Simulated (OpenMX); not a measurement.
# TiO2 (Anatase) (I4_1/amd) in OpenMX: reference runs

Reference runs on TiO2 (Anatase): the cell as given and a disturbed copy.

Program: OpenMX 3.8.5. These are calculated values, not measurements. Logs are shortened: lines on timing, memory, paths and dates and some standing lists are left out, and cuts for length are marked.

## Step 1: The crystal as given

Symmetry: I4_1/amd, No. 141, tetragonal system. Conventional cell: a = 3.784 Å, b = 3.784 Å, c = 9.515 Å, α = 90.00°, β = 90.00°, γ = 90.00°. Ti (site symmetry -4m2) is surrounded by 6 O at 1.93 to 1.98 Å. O (site symmetry 2mm) has 3 Ti at 1.93 to 1.98 Å as nearest neighbours.

## Step 2: Single point, PBE

The input, TiO2.dat:

```
System.CurrrentDirectory             ./
System.Name                          TiO2
DATA.PATH                            ./DFT_DATA13
level.of.stdout                      1
level.of.fileout                     0
Species.Number                       2
<Definition.of.Atomic.Species
  Ti  Ti7.0-s3p2d2           Ti_PBE13
  O   O6.0-s2p2d1            O_PBE13
Definition.of.Atomic.Species>

Atoms.Number                         6
Atoms.SpeciesAndCoordinates.Unit     FRAC
<Atoms.SpeciesAndCoordinates
    1  Ti    0.7500000000    0.2500000000    0.5000000000   6.000  6.000
    2  Ti    0.0000000000    0.0000000000    0.0000000000   6.000  6.000
    3  O     0.7919000000    0.7919000000    0.0000000000   3.000  3.000
    4  O     0.5419000000    0.0419000000    0.5000000000   3.000  3.000
    5  O     0.9581000000    0.4581000000    0.5000000000   3.000  3.000
    6  O     0.2081000000    0.2081000000    0.0000000000   3.000  3.000
Atoms.SpeciesAndCoordinates>

Atoms.UnitVectors.Unit               Ang
<Atoms.UnitVectors
    -1.8921000000    1.8921000000    4.7573000000
     1.8921000000   -1.8921000000    4.7573000000
     1.8921000000    1.8921000000   -4.7573000000
Atoms.UnitVectors>

scf.XcType                           GGA-PBE
scf.SpinPolarization                 off
scf.ElectronicTemperature            580.226
scf.energycutoff                     400.0
scf.maxIter                          100
scf.EigenvalueSolver                 band
scf.Kgrid                            11 11 11
scf.Mixing.Type                      rmm-diisk
scf.Init.Mixing.Weight               0.05
scf.Min.Mixing.Weight                0.001
scf.Max.Mixing.Weight                0.3
scf.Mixing.History                   25
scf.Mixing.StartPulay                8
scf.criterion                        1.0e-8
scf.stress.tensor                    on
MD.Type                              nomd
```

Potentials or basis: OpenMX 2013 PBE set, Ti7.0-s3p2d2, O6.0-s2p2d1, grid cutoff 400 Ry.

Launch:

```
$ openmx TiO2.dat -nt 1 > TiO2.std
```

TiO2.out:

```text
Required cutoff energy (Ryd) for 3D-grids = 400.0000
      Used cutoff energy (Ryd) for 3D-grids = 394.3035, 394.3035, 395.2609
  Num. of grids of a-, b-, and c-axes = 42, 42, 32

  Num.Grid1.    42
  Num.Grid2.    42
  Num.Grid3.    32

  Cell_Volume =    459.732503022416 (Bohr^3)
  GridVol     =      0.008144354149 (Bohr^3)
  Cell vectors (bohr) of the grid cell (gtv)
    gtv_a = -0.085132155785,  0.085132155785,  0.214047462987
    gtv_b =  0.085132155785, -0.085132155785,  0.214047462987
    gtv_c =  0.111735954468,  0.111735954468, -0.280937295171
    |gtv_a| =  0.245583558710
    |gtv_b| =  0.245583558710
    |gtv_c| =  0.322328420807

***********************************************************

***********************************************************
                  SCF history at MD= 1
***********************************************************

   SCF=   1  NormRD=  1.000000000000  Uele= -45.752108066536
   SCF=   2  NormRD=  3.807495000554  Uele= -45.650305589292
   SCF=   3  NormRD=  3.771763651003  Uele= -45.645006067629
   SCF=   4  NormRD=  1.712391303494  Uele= -45.412908484394
   SCF=   5  NormRD=  0.622274869008  Uele= -45.308754530274
   SCF=   6  NormRD=  0.486815816970  Uele= -45.170310992461
   SCF=   7  NormRD=  0.341701631367  Uele= -45.030295018520
   SCF=   8  NormRD=  0.247203746770  Uele= -44.939908116152
   SCF=   9  NormRD=  0.068422298309  Uele= -44.716408540641
   SCF=  10  NormRD=  0.012576858483  Uele= -44.727102400413
   SCF=  11  NormRD=  0.002684185846  Uele= -44.719807781791
   SCF=  12  NormRD=  0.000232125565  Uele= -44.719220852080
   SCF=  13  NormRD=  0.000039113368  Uele= -44.719114532528
   SCF=  14  NormRD=  0.000062682225  Uele= -44.719120162722
   SCF=  15  NormRD=  0.000002681199  Uele= -44.719120633065
   SCF=  16  NormRD=  0.000001585726  Uele= -44.719119568092
   SCF=  17  NormRD=  0.000000801958  Uele= -44.719119500306
   SCF=  18  NormRD=  0.000000070586  Uele= -44.719119456321
   SCF=  19  NormRD=  0.000000003967  Uele= -44.719119442977
   SCF=  20  NormRD=  0.000000000382  Uele= -44.719119444419

***********************************************************
        Total energy (Hartree) at MD = 1
***********************************************************

  Uele.        -44.719119444419

  Ukin.         93.413974804399
  UH0.       -2757.693933274060
  UH1.           0.131168171493
  Una.        -126.114172389337
  Unl.          25.255570774422
  Uxc0.        -16.377069180938
  Uxc1.        -16.377069180938
  Ucore.      2613.644568558727
[... 43 lines left out ...]

    1   -2.39201082081507  -2.39201082081507
    2   -2.39170804078227  -2.39170804078227
    3   -1.52303665207316  -1.52303665207316
    4   -1.52163168894103  -1.52163168894103
    5   -1.51993785718851  -1.51993785718851
    6   -1.51936968342056  -1.51936968342056
[... 61 lines left out ...]
   31   -0.10316928293049  -0.10316928293049
   32   -0.09647346263695  -0.09647346263695
   [... 58 higher levels ...]

   [... 663 further k-points ...]

   kloop=665
   k1=   0.00000 k2=  -0.00000 k3=   0.00000

    1   -2.39305588762171  -2.39305588762171
    2   -2.39082323360373  -2.39082323360373
    3   -1.52837596450572  -1.52837596450572
    4   -1.51943168039371  -1.51943168039371
    5   -1.51937025287452  -1.51937025287452
    6   -1.51664634268893  -1.51664634268893
[... 24 lines left out ...]
   31   -0.12932680544634  -0.12932680544634
   32   -0.11960756821416  -0.11960756821416
   [... 58 higher levels ...]

***********************************************************
                   Mulliken populations
***********************************************************

  Total spin moment (muB)   0.000000000

                    Up spin      Down spin     Sum           Diff
      1   Ti      5.571188474  5.571188474  11.142376948   0.000000000
      2   Ti      5.571056661  5.571056661  11.142113322   0.000000000
      3    O      3.214436933  3.214436933   6.428873865   0.000000000
      4    O      3.214440500  3.214440500   6.428881000   0.000000000
      5    O      3.214440500  3.214440500   6.428881000   0.000000000
      6    O      3.214436933  3.214436933   6.428873865   0.000000000

 Sum of MulP: up   =    24.00000 down          =    24.00000
              total=    48.00000 ideal(neutral)=    48.00000

  Decomposed Mulliken populations

    1   Ti          Up spin      Down spin     Sum           Diff
            multiple
  s           0    0.997721340  0.997721340   1.995442680   0.000000000
   sum over m      0.997721340  0.997721340   1.995442680   0.000000000
  s           1    0.151489554  0.151489554   0.302979108   0.000000000
   sum over m      0.151489554  0.151489554   0.302979108   0.000000000
  s           2    0.014106136  0.014106136   0.028212273   0.000000000
   sum over m      0.014106136  0.014106136   0.028212273   0.000000000
   sum over m+mul  1.163317030  1.163317030   2.326634061   0.000000000
  px          0    0.990395990  0.990395990   1.980791980   0.000000000
  py          0    0.990395989  0.990395989   1.980791979   0.000000000
  pz          0    0.981585408  0.981585408   1.963170817   0.000000000
   sum over m      2.962377388  2.962377388   5.924754776   0.000000000
  px          1    0.101816404  0.101816404   0.203632809   0.000000000
  py          1    0.101816403  0.101816403   0.203632807   0.000000000
  pz          1    0.082924316  0.082924316   0.165848633   0.000000000
[... 130 lines left out ...]
   sum over m      2.315888336  2.315888336   4.631776672   0.000000000
  px          1   -0.001633608 -0.001633608  -0.003267217   0.000000000
  py          1    0.010181539  0.010181539   0.020363079   0.000000000
  pz          1    0.002718695  0.002718695   0.005437390   0.000000000
   sum over m      0.011266626  0.011266626   0.022533251   0.000000000
   sum over m+mul  2.327154961  2.327154961   4.654309923   0.000000000
  d3z^2-r^2   0    0.001209341  0.001209341   0.002418683   0.000000000
  dx^2-y^2    0    0.000461314  0.000461314   0.000922627   0.000000000
  dxy         0   -0.000241962 -0.000241962  -0.000483924   0.000000000
  dxz         0   -0.000088399 -0.000088399  -0.000176798   0.000000000
  dyz         0    0.000992485  0.000992485   0.001984970   0.000000000
   sum over m      0.002332779  0.002332779   0.004665558   0.000000000
   sum over m+mul  0.002332779  0.002332779   0.004665558   0.000000000

***********************************************************
       xyz-coordinates (Ang) and forces (Hartree/Bohr)
***********************************************************

<coordinates.forces
  6
    1    Ti     0.00000   1.89210   2.37865   0.000616440448 -0.000616466633  0.000000005613
    2    Ti     0.00000   0.00000   0.00000  -0.000636197019  0.000636224684 -0.000000005602
    3     O     0.00000  -0.00000   7.53461  -0.000900208257 -0.000364120835 -0.002613779367
    4     O    -0.00000   1.89210   0.39866   0.000268852364 -0.000178053263 -0.002790184041
    5     O     0.00000   1.89210   4.35864   0.000178053362 -0.000268874506  0.002790190540
    6     O    -0.00000   0.00000   1.97999   0.000364142310  0.000900207298  0.002613772924
coordinates.forces>

***********************************************************
       Fractional coordinates of the final structure
***********************************************************

     1     Ti     0.75000000000000   0.25000000000000   0.50000000000000
     2     Ti     0.00000000000000   0.00000000000000   0.00000000000000
     3      O     0.79190000000000   0.79190000000000   0.00000000000000
     4      O     0.54190000000000   0.04190000000000   0.50000000000000
     5      O     0.95810000000000   0.45810000000000   0.50000000000000
     6      O     0.20810000000000   0.20810000000000   0.00000000000000
```

It took 8 min on 1 thread of Arm Neoverse V1, shared host; peak memory 0.78 GiB.

What came out:

```
Free energy            : -5010.0778 eV
Pressure               : 5.6 GPa
Largest force          : 0.144 eV/Å
Band gap on the k mesh : 1.83 eV, indirect (least direct gap 2.11 eV)
Mulliken charges       : Ti +0.86; O -0.43 e
```

Forces in eV/Å, atoms in the order of the input:
```
Ti   0.032 -0.032  0.000
Ti  -0.033  0.033  0.000
O   -0.046 -0.019 -0.134
O    0.014 -0.009 -0.143
O    0.009 -0.014  0.143
O    0.019  0.046  0.134
```

Caveat: Mulliken charges move with the basis; an odd mesh through Γ misses points on the zone boundary, where band edges often lie; the basis of atomic orbitals isn't converged, which shifts pressures, moduli and gaps. A hybrid or GW would open this gap; PBE tends to underestimate it.

(Part 1 of 2 ends here.)
